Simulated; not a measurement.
TiB, DFT, PBE, all-electron LAPW, scalar-relativistic, run on 1 thread of Arm Neoverse V2 on a shared host.

The cell is a database entry far from equilibrium at this level of theory, probably a faulty or high-pressure entry; it serves as a test geometry alone. It is an old determination, and later ones may differ.

Command: `dft run input.yaml --threads 1 --pin off --max-ram 2048MiB --backend cpu --events-out ev --progress --plain --runs-dir out`

```yaml
crystal:
  lattice:
    - [0.0, 2.101, 2.101]
    - [2.101, 0.0, 2.101]
    - [2.101, 2.101, 0.0]
  atoms:
    - { symbol: Ti, position: [0.75, 0.75, 0.75] }
    - { symbol: B, position: [0.0, 0.0, 0.0] }
kpoints:
  mp_grid: { grid: [13, 13, 13] }
scf:
  occupations: { method: fermi_dirac, width: 0.05 }
hamiltonian:
  xc: pbe
  pseudopotentials:
    kind: all_electron
    lapw: { basis_error: 0.00025, muffin_tin_radii: { B: 0.655, Ti: 0.655 } }
output:
  forces: true
  stress: true
  eigenvalues: true
```

Q: How large is the problem that the program sets up?

A: 84 irreducible k-points, 1639 plane waves at Γ, 17 bands.

Q: About how long does it take, and how much memory does it use?

A: 100 s of wall time for 7 SCF iterations, with a peak of 0.62 GiB. Times on shared machines scatter by tens of per cent.
